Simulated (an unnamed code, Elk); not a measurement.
# LaSb by two all-electron programs

```
La Sb
1.0
     0.00000    3.28119    3.28119
     3.28119    0.00000    3.28119
     3.28119    3.28119    0.00000
La Sb
1 1
Cartesian
  0.0000 0.0000 0.0000
  3.2812 3.2812 3.2812
```

Atom numbers follow the list: La1, Sb2.

Structure from Materials Project entry mp-1065 (possibly hypothetical), not relaxed further.

Spin–orbit coupling is left out, though it moves levels of the heavy atoms by tenths of an eV or more.

Levels of theory: DFT, PBE, all-electron LAPW, scalar-relativistic (unnamed code); DFT, PBE, all-electron APW+lo, Dirac cores, scalar-relativistic bands (Elk 11.2.3 with local patches).

For LAPW: a Γ-centred 9×9×9 k mesh, Fermi–Dirac smearing of 0.05 eV, basis error target 0.25 meV/atom, no spin polarisation. Elk uses a Γ-centred 9×9×9 k mesh, Fermi–Dirac smearing of 0.0816 eV, R·Kmax = 8 on the mean sphere radius, lmax = 10; local orbitals for empty d or f shells were added to the species files.

Levels are in eV from the Fermi level of each run, named by the unnamed code's filling and matched by band index.

```tsv
quantity	unnamed code	Elk	difference
third level below zero at U (0.625, 0.250, 0.625)	-1.798	-1.825	-0.027
highest filled level at U (0.625, 0.250, 0.625)	-0.983	-1.010	-0.027
lowest empty level at U (0.625, 0.250, 0.625)	1.033	1.008	-0.025
third empty level at U (0.625, 0.250, 0.625)	1.973	1.959	-0.014
third level below zero at K (0.375, 0.375, 0.750)	-1.798	-1.825	-0.027
highest filled level at K (0.375, 0.375, 0.750)	-0.983	-1.010	-0.027
lowest empty level at K (0.375, 0.375, 0.750)	1.033	1.008	-0.025
third empty level at K (0.375, 0.375, 0.750)	1.973	1.959	-0.014
third level below zero at Γ (0.000, 0.000, 0.000)	-16.232	-16.252	-0.020
highest filled level at Γ (0.000, 0.000, 0.000)	-8.852	-8.879	-0.027
lowest empty level at Γ (0.000, 0.000, 0.000)	0.186	0.164	-0.022
```

How closely do the listed levels (all under 8 eV) agree, and where least?

On average within 23 meV; the largest difference is 27 meV, for the highest filled level at U (0.625, 0.250, 0.625). Mesh, smearing or basis can differ between the runs, so the differences give a measure of numerical error and don't rank the programs.

Wall time with 2 atoms in the input: unnamed code, 19 s on one thread (processor not recorded). Some hosts were shared with other jobs. The unnamed code was a development build.
